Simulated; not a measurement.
## Two structures of TiB under several functionals

Plane-wave DFT with scalar-relativistic PAW potentials (420 eV, r2SCAN 500 eV). Each structure was relaxed within its symmetry at each level.
A. Fm-3m, 2 atoms in the computed cell, a = 4.531 Å; sites (symmetry × multiplicity) Ti m-3m × 4, B m-3m × 4
B. Pnma, 8 atoms in the computed cell, a = 6.114 Å, b = 3.052 Å, c = 4.568 Å; sites (symmetry × multiplicity) Ti .m. × 4, B .m. × 4
(cells at PBE)

Problem. Does the choice of functional change which is lower?

Solution.
```csv
level,E(B) − E(A) (meV/atom),V(A) (Å³/atom),V(B) (Å³/atom)
PBE,-517,11.63,10.66
PBEsol,-545,11.31,10.40
r2SCAN,-525,11.61,10.59
```

No: at every level B is lower; the difference varies by 28 meV/atom between levels. Functionals that bind more strongly (LDA, PBEsol, a dispersion term) tend to favour the denser structure.

Time and hardware: 6 timed runs behind this (inputs of 2 to 8 atoms) took 5.8 s to 7.7 min of wall time each (median 36 s), on 1 to 2 threads of various AMD EPYC, Arm Neoverse and Intel Xeon processors. The hosts were shared with other jobs. The program was a development build.
